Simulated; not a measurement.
## How much do the gradients of SnS₂ depend on the method?

Cell: a structure deposited in the COD, ions relaxed with PBE at fixed cell.

```cif
data_structure
_symmetry_space_group_name_H-M 'P 1'
_symmetry_Int_Tables_number 1
_cell_length_a 3.6050
_cell_length_b 3.6050
_cell_length_c 5.4600
_cell_angle_alpha 90.000
_cell_angle_beta 90.000
_cell_angle_gamma 120.000
_cell_volume 61.45
loop_
_atom_site_label
_atom_site_type_symbol
_atom_site_fract_x
_atom_site_fract_y
_atom_site_fract_z
_atom_site_occupancy
Sn1 Sn 0.00000 0.00000 0.00000 1
S2 S 0.66667 0.33333 0.72870 1
S3 S 0.33333 0.66667 0.27130 1
```

Atoms are numbered from 1 in the order listed; like atoms form one site, named after its first atom.

First run. All values are calculated (DFT, PBE, plane waves and PAW, scalar-relativistic, 420 eV cutoff, Γ-centred 14×14×8 k-points, Fermi–Dirac smearing 0.02 eV), not measured.

| site | atom | V_zz (10²¹ V/m²) | η |
| --- | --- | --- | --- |
| Sn | 1 | 0.77 | 0.00 |
| S | 2 | -3.40 | 0.00 |

Second run. The same atoms and settings, except that the functional is LDA.

(1) What does the second run give?

Results:

(1) 

| site | atom | V_zz | η | change of V_zz |
| --- | --- | --- | --- | --- |
| Sn | 1 | 0.86 | 0.00 | +0.09 |
| S | 2 | -3.46 | 0.00 | -0.06 |

The largest change of V_zz is on Sn, from 0.77 to 0.86. In per cent, |V_zz| changes by +11 on Sn, +2 on S (all sites that start above 0.5).

Without spin–orbit coupling (the program notes it for Sn) the gradients can shift by some per cent, and by up to a factor of two, as the program warns.
For the first run: At this cell the PBE pressure is 7 GPa, so with PBE the cell would grow if it were relaxed.

Timing: of two timed runs behind this (inputs of 3 atoms), the shorter took 7.8 s of wall time and the longer 19 s, on one thread of Intel Xeon 6975P-C (Granite Rapids). Launch command: `dft run input.yaml --threads 1 --pin off --max-ram 3072MiB --backend cpu --events-out ev --progress --plain --runs-dir out`. The hosts were shared, and the program was a development build.
